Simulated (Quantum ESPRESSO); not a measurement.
A run of Quantum ESPRESSO 7.5 is set up as follows.

scf.in

```
&CONTROL
  calculation = 'scf'
  prefix = 'pwscf'
  outdir = './tmp'
  pseudo_dir = './pseudo'
/
&SYSTEM
  ibrav = 0
  nat = 3
  ntyp = 2
  ecutwfc = 58
  nbnd = 19
  occupations = 'smearing'
  smearing = 'fd'
  degauss = 0.00367493
  force_symmorphic = .true.
/
&ELECTRONS
  conv_thr = 6d-10
  electron_maxstep = 120
  mixing_beta = 0.5
/
ATOMIC_SPECIES
Hf   178.4900 Hf.upf
S     32.0600 S.upf
CELL_PARAMETERS angstrom
   3.6396641800    0.0000000000    0.0000000000
  -1.8198320900    3.1520416411    0.0000000000
   0.0000000000    0.0000000000    6.0555624700
ATOMIC_POSITIONS crystal
Hf     0.0000000000    0.0000000000    0.0000000000
S      0.3333333333    0.6666666667    0.2360479500
S      0.6666666667    0.3333333333    0.7639520500
K_POINTS automatic
15 15 8 0 0 0
```

Contents of nscf.in:

```
&CONTROL
  calculation = 'nscf'
  prefix = 'pwscf'
  outdir = './tmp'
  pseudo_dir = './pseudo'
/
&SYSTEM
  ibrav = 0
  nat = 3
  ntyp = 2
  ecutwfc = 58
  nbnd = 37
  occupations = 'fixed'
  force_symmorphic = .true.
/
&ELECTRONS
  conv_thr = 1d-08
  diago_full_acc = .true.
  diago_thr_init = 1d-06
/
ATOMIC_SPECIES
Hf   178.4900 Hf.upf
S     32.0600 S.upf
CELL_PARAMETERS angstrom
   3.6396641800    0.0000000000    0.0000000000
  -1.8198320900    3.1520416411    0.0000000000
   0.0000000000    0.0000000000    6.0555624700
ATOMIC_POSITIONS crystal
Hf     0.0000000000    0.0000000000    0.0000000000
S      0.3333333333    0.6666666667    0.2360479500
S      0.6666666667    0.3333333333    0.7639520500
K_POINTS automatic
15 15 8 0 0 0
```

Potentials or basis: PseudoDojo 0.4.1 SR PBEsol standard.

Run with:

```sh
$ OMP_NUM_THREADS=1 pw.x -in scf.in > scf.out
$ OMP_NUM_THREADS=1 pw.x -in nscf.in > nscf.out
```

Q: Predict the band gap on the k mesh, mean-field level.

A: 1.13 eV, indirect (least direct gap 1.87 eV).

Caveat: spin-orbit coupling is left out, which moves the levels of the heavy elements; an odd mesh through Γ misses points on the zone boundary, where band edges often lie.

The gap isn't set beside the measured one, since this odd mesh misses points on the zone boundary.

Cost: a run of the PBEsol single point behind this (3 atoms in its input) needed 3.5 min on one thread of Intel Xeon 6975P-C (Granite Rapids). The host was shared with other jobs, which can slow a run.
